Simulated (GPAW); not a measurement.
# Fe (Fmmm) in GPAW: a series of runs, part 2 of 2

GPAW 26.7.0.

### Step 3. Relaxation of cell and atoms, PBEsol, collinear spin, ferromagnetic start, target pressure 2 GPa, at which the enthalpy is minimised

Input file run.py:

```python
from ase import Atoms
from ase.filters import FrechetCellFilter
from ase.io import write
from ase.optimize import BFGS
from ase.units import GPa
from gpaw import GPAW, PW, setup_paths

setup_paths.insert(0, '.')

atoms = Atoms(['Fe'],
              cell=[[0.0, 1.9417396906, 1.9651051623],
                    [1.4984397099, 0.0, 1.9651051623],
                    [1.4984397099, 1.9417396906, 0.0]],
              scaled_positions=[[0.0, 0.0, 0.0]],
              pbc=True)
atoms.set_initial_magnetic_moments([3.0])

calc = GPAW(mode=PW(600),
            xc='PBEsol',
            kpts={'size': (9, 9, 9), 'gamma': True},
            occupations={'name': 'fermi-dirac', 'width': 0.05},
            nbands=12,
            convergence={'density': 1e-05, 'forces': 0.0001},
            maxiter=150,
            txt='gpaw.txt')
atoms.calc = calc
opt = BFGS(FrechetCellFilter(atoms, scalar_pressure=2 * GPa), trajectory='relax.traj', logfile='-')
done = opt.run(fmax=0.02, steps=60)
calc.write('gs.gpw')
write('result.traj', atoms)
print('Converged:', done)
print('Cell:', atoms.cell.cellpar().round(4))
print('Volume:', round(atoms.get_volume(), 4))
print(atoms.get_scaled_positions().round(5))
```

Potentials or basis: PAW data sets generated in the run's folder for this functional, pw.

On the command line:

```bash
$ gpaw-setup -f PBEsol Fe
$ OMP_NUM_THREADS=1 python run.py
```

gpaw.txt:

```text
__  _  _
 | _ |_)|_||  |
 |__||  | ||/\| - 26.7.0

Input parameters:
  mode=PW(ecut=600.0),
  convergence={'density': 1e-05, 'forces': 0.0001},
  kpts=MonkhorstPack(size=(9, 9, 9), gamma=True),
  maxiter=150,
  nbands=12,
  occupations=Occupations(name='fermi-dirac', width=0.05),
  xc=XC(name='PBEsol')

Diagonalizing LCAO Hamiltonian
Converting LCAO to pw mode

       Fe

Atoms  # Å, Bohr magnetons
|   | symbol |        x |        y |        z |    initial magnetic moments |
|---|--------|----------|----------|----------|-----------------------------|
| 0 |     Fe | 0.000000 | 0.000000 | 0.000000 | ( 0.0000,  0.0000,  3.0000) |

Unit cell  # Å
| periodic |        x |        y |        z |  lengths |    angles |
|----------|----------|----------|----------|----------|-----------|
|      yes | 0.000000 | 1.941740 | 1.965105 | 2.762606 | 68.256930 |
|      yes | 1.498440 | 0.000000 | 1.965105 | 2.471226 | 56.189817 |
|      yes | 1.498440 | 1.941740 | 0.000000 | 2.452687 | 55.553253 |
[... 1380 lines left out ...]
|---------|-|-------------|-------|-------|------|---------|
|iter:   1| |   -9.692054 | -3.22 |       |      |  +2.0852|
|iter:   2| |   -9.692050 | -6.32 | -3.14 |      |  +2.0852|
|iter:   3| |   -9.692036c| -6.34 | -3.20 |      |  +2.0852|
|iter:   4| |   -9.692037c| -7.36 | -3.69 |      |  +2.0852|
|iter:   5| |   -9.692036c| -7.39 | -3.98 |      |  +2.0852|
|iter:   6| |   -9.692036c| -7.93c| -4.68 |      |  +2.0852|
|iter:   7| |   -9.692037c| -8.65c| -5.24c|      |  +2.0852|
|iter:   8| |   -9.692037c| -8.88c| -5.61c| -infc|  +2.0852|

Converged in 8 steps
Energy contributions relative to reference atoms: (reference = -34587.149600)

Energy contributions:
  Kinetic:           7.773748
  Coulomb:          -6.421657
  Zero:              0.073967
  External:          0.000000
  Xc:              -11.115399
  Entropy:          -0.005392
  Spinorbit:         0.000000
  ----------------------------
  Free energy:      -9.694733
  Extrapolated:     -9.692037
[... 30 lines left out ...]
Stress tensor  # eV/Ang^3
|         x |         y |         z |
|-----------|-----------|-----------|
| -0.012142 |  0.000000 | -0.000000 |
|  0.000000 | -0.011112 | -0.000000 |
| -0.000000 | -0.000000 | -0.014376 |

Forces  # eV/Ang
|       x |        y |       z |
|---------|----------|---------|
| 0.00000 | -0.00000 | 0.00000 |  # Fe   0

Interpolating wave functions to new cell

       Fe
[... 198 lines left out ...]
Forces  # eV/Ang
|       x |       y |       z |
|---------|---------|---------|
| 0.00000 | 0.00000 | 0.00000 |  # Fe   0

# Writing to gs.gpw (mode='')
```

stdout:

```text
<dir> UserWarning: Initial realspace grid (16,14,14) inconsistent with symmetries.
  warnings.warn(
<dir> UserWarning: Using symmetrized grid: (16,16,16).

  warnings.warn('Using symmetrized grid: ({},{},{}).\n'.format(*N_c))
      Step          Energy          fmax
BFGS:    0       -9.517922        1.145991
BFGS:    1       -9.538398        0.737174
BFGS:    2       -9.547730        0.447253
BFGS:    3       -9.551581        0.367955
BFGS:    4       -9.558762        0.111965
BFGS:    5       -9.559348        0.027162
BFGS:    6       -9.559356        0.020530
BFGS:    7       -9.559368        0.007270
Converged: True
Cell: [ 2.7889  2.4147  2.4154 70.5341 54.7206 54.7453]
Volume: 10.8433
[[0. 0. 0.]]
```

Run time: 3.1 min. Hardware: 1 thread of Arm Neoverse V1, shared host; peak memory 0.2 GiB.

What came out:

```
Free energy                                            : -9.6947 eV
Relaxed volume                                         : 10.84 Å³/atom
Relaxed cell                                           : a = 2.789 Å, b = 2.415 Å, c = 2.415 Å, α = 70.53°, β = 54.72°, γ = 54.75°
Space group after relaxing (to 0.05 Å)                 : Im-3m (No. 229)
Energy change on relaxing (the enthalpy is what falls) : -35.7 meV/atom
Ionic steps                                            : 8
Pressure after relaxing                                : 2.0 GPa
Band gap on the k mesh                                 : none (metal or under the smearing width)
Net moment                                             : 2.09 μB per cell
Site moments                                           : Fe +2.09 μB
```

The path:
| step | energy change (eV) | largest force (eV/Å) | pressure (GPa) | volume (Å³) |
| --- | --- | --- | --- | --- |
| 1 | 0.0000 | 0.0000 | -8.43 | 11.44 |
| 2 | -0.0166 | 0.0000 | -2.57 | 11.08 |
| 3 | -0.0220 | 0.0000 | 5.36 | 10.72 |
| 4 | -0.0262 | 0.0000 | 4.86 | 10.74 |
| 5 | -0.0351 | 0.0000 | 1.81 | 10.85 |
| 6 | -0.0357 | 0.0000 | 1.86 | 10.85 |
| 7 | -0.0357 | 0.0000 | 2.01 | 10.84 |
| 8 | -0.0357 | 0.0000 | 2.05 | 10.84 |

Final structure:
```yaml
crystal:
  lattice:
    - [0.00000, 1.97247, 1.97157]
    - [1.39415, 0.00000, 1.97157]
    - [1.39415, 1.97247, 0.00000]
  atoms:
    - { symbol: Fe, position: [0.00000, 0.00000, 0.00000] }
```

Caveat: each step starts from the last one's moments, so a moment once lost doesn't come back; the real-space grid changes only in steps as the cell moves.

### Step 4. Relaxation of cell and atoms, PBEsol, collinear spin, ferromagnetic start, target pressure 5 GPa, at which the enthalpy is minimised

Edit run.py of step 3 so:

```diff
@@ -26,3 +26,3 @@
 atoms.calc = calc
-opt = BFGS(FrechetCellFilter(atoms, scalar_pressure=2 * GPa), trajectory='relax.traj', logfile='-')
+opt = BFGS(FrechetCellFilter(atoms, scalar_pressure=5 * GPa), trajectory='relax.traj', logfile='-')
 done = opt.run(fmax=0.02, steps=60)
```

On the command line:

```bash
$ gpaw-setup -f PBEsol Fe
$ OMP_NUM_THREADS=1 python run.py
```

It took 3.1 min on 1 thread of Arm Neoverse V1, shared host; peak memory 0.23 GiB.

It converged, with:

- Free energy: -9.6920 eV
- Relaxed volume: 10.73 Å³/atom
- Relaxed cell: a = 2.779 Å, b = 2.406 Å, c = 2.407 Å, α = 70.54°, β = 54.72°, γ = 54.74°
- Space group after relaxing (to 0.05 Å): Im-3m (No. 229)
- Energy change on relaxing (the enthalpy is what falls): -32.9 meV/atom
- Ionic steps: 8
- Pressure after relaxing: 5.0 GPa
- Band gap on the k mesh: none (metal or under the smearing width)
- Net moment: 2.08 μB per cell
- Site moments: Fe +2.09 μB

Stress tensor (GPa, compression positive):
```
5.05 0.00 0.00
0.00 4.95 0.00
0.00 0.00 5.06
```

Step by step:
```csv
step,energy change (eV),largest force (eV/Å),pressure (GPa),volume (Å³)
1,0.0000,0.0000,-8.43,11.44
2,-0.0176,0.0000,-0.52,10.98
3,-0.0166,0.0000,8.18,10.61
4,-0.0211,0.0000,7.60,10.63
5,-0.0325,0.0000,4.87,10.73
6,-0.0330,0.0000,4.90,10.73
7,-0.0330,0.0000,5.00,10.73
8,-0.0329,0.0000,5.02,10.73
```

Final structure:
```xyz
1
Lattice="0.0000 1.9652 1.9645 1.3890 0.0000 1.9645 1.3890 1.9652 0.0000" Properties=species:S:1:pos:R:3 pbc="T T T"
Fe    0.0000    0.0000    0.0000
```

Levels at points of the mesh, in eV from the Fermi level:
Spin up:
```csv
k point,band 3,band 4,band 5,band 6,band 7,band 8
"(0.00, 0.00, 0.00)",-2.40,-2.40,-1.03,-1.03,25.26,25.26
```
Spin down:
```csv
k point,band 1,band 2,band 3,band 4,band 5,band 6,band 7
"(0.00, 0.00, 0.00)",-8.68,-0.61,-0.61,-0.60,1.53,1.54,25.40
```

Caveat: each step starts from the last one's moments, so a moment once lost doesn't come back; the real-space grid changes only in steps as the cell moves.

### Step 5. Relaxation of cell and atoms, PBEsol, collinear spin, ferromagnetic start, target pressure 10 GPa, at which the enthalpy is minimised

Edit run.py of step 4 so:

```diff
@@ -26,3 +26,3 @@
 atoms.calc = calc
-opt = BFGS(FrechetCellFilter(atoms, scalar_pressure=5 * GPa), trajectory='relax.traj', logfile='-')
+opt = BFGS(FrechetCellFilter(atoms, scalar_pressure=10 * GPa), trajectory='relax.traj', logfile='-')
 done = opt.run(fmax=0.02, steps=60)
```

On the command line:

```bash
$ gpaw-setup -f PBEsol Fe
$ OMP_NUM_THREADS=1 python run.py
```

It took 3.1 min on 1 thread of Arm Neoverse V1, shared host; peak memory 0.23 GiB.

It converged, with:

| Property | Result |
| --- | --- |
| Free energy | -9.6832 eV |
| Relaxed volume | 10.54 Å³/atom |
| Relaxed cell | a = 2.763 Å, b = 2.393 Å, c = 2.393 Å, α = 70.53°, β = 54.74°, γ = 54.73° |
| Space group after relaxing (to 0.05 Å) | Im-3m (No. 229) |
| Energy change on relaxing (the enthalpy is what falls) | -24.2 meV/atom |
| Ionic steps | 8 |
| Pressure after relaxing | 10.0 GPa |
| Band gap on the k mesh | none (metal or under the smearing width) |
| Net moment | 2.08 μB per cell |
| Site moments | Fe +2.09 μB |

The path:
| step | energy change (eV) | largest force (eV/Å) | pressure (GPa) | volume (Å³) |
| --- | --- | --- | --- | --- |
| 1 | 0.0000 | 0.0000 | -8.43 | 11.44 |
| 2 | -0.0163 | 0.0000 | 3.21 | 10.81 |
| 3 | -0.0042 | 0.0000 | 13.12 | 10.43 |
| 4 | -0.0096 | 0.0000 | 12.33 | 10.46 |
| 5 | -0.0236 | 0.0000 | 10.17 | 10.54 |
| 6 | -0.0242 | 0.0000 | 9.96 | 10.54 |
| 7 | -0.0243 | 0.0000 | 9.96 | 10.54 |
| 8 | -0.0242 | 0.0000 | 10.00 | 10.54 |

Final structure:
```xyz
1
Lattice="0.0000 1.9535 1.9535 1.3813 0.0000 1.9535 1.3813 1.9535 0.0000" Properties=species:S:1:pos:R:3 pbc="T T T"
Fe    0.0000    0.0000    0.0000
```

Levels at points of the mesh, in eV from the Fermi level:
Spin up:
```
           k point  band 1  band 2  band 3  band 4  band 5  band 6  band 7  band 8
(0.00, 0.00, 0.00)   -9.11   -2.47   -2.47   -2.47   -1.05   -1.05   25.21   25.21
```
Spin down:
| k point | band 1 | band 2 | band 3 | band 4 | band 5 | band 6 | band 7 | band 8 |
| --- | --- | --- | --- | --- | --- | --- | --- | --- |
| (0.00, 0.00, 0.00) | -8.80 | -0.67 | -0.67 | -0.67 | 1.51 | 1.51 | 25.57 | 25.57 |

Caveat: each step starts from the last one's moments, so a moment once lost doesn't come back; the real-space grid changes only in steps as the cell moves.

### Step 6. The runs side by side

| cell | target pressure | gap on the mesh (eV) | pressure (GPa) | moment (μB) |
| --- | --- | --- | --- | --- |
| relaxed | - | none | 0.0 | 2.09 |
| relaxed to 2 GPa | 2 GPa | none | 2.0 | 2.09 |
| relaxed to 5 GPa | 5 GPa | none | 5.0 | 2.08 |
| relaxed to 10 GPa | 10 GPa | none | 10.0 | 2.08 |

Alike in all rows: task relaxation of cell and atoms; level PBEsol; potentials or basis PAW data sets generated in the run's folder for this functional, pw; spin collinear, ferromagnetic start; k mesh 9 × 9 × 9; cutoff (eV) 600; smearing fermi-dirac 0.05 eV.

Caveats: each step starts from the last one's moments, so a moment once lost doesn't come back; the real-space grid changes only in steps as the cell moves.

Total energies depend on the potentials used, so only differences within one code and one set of settings carry meaning.
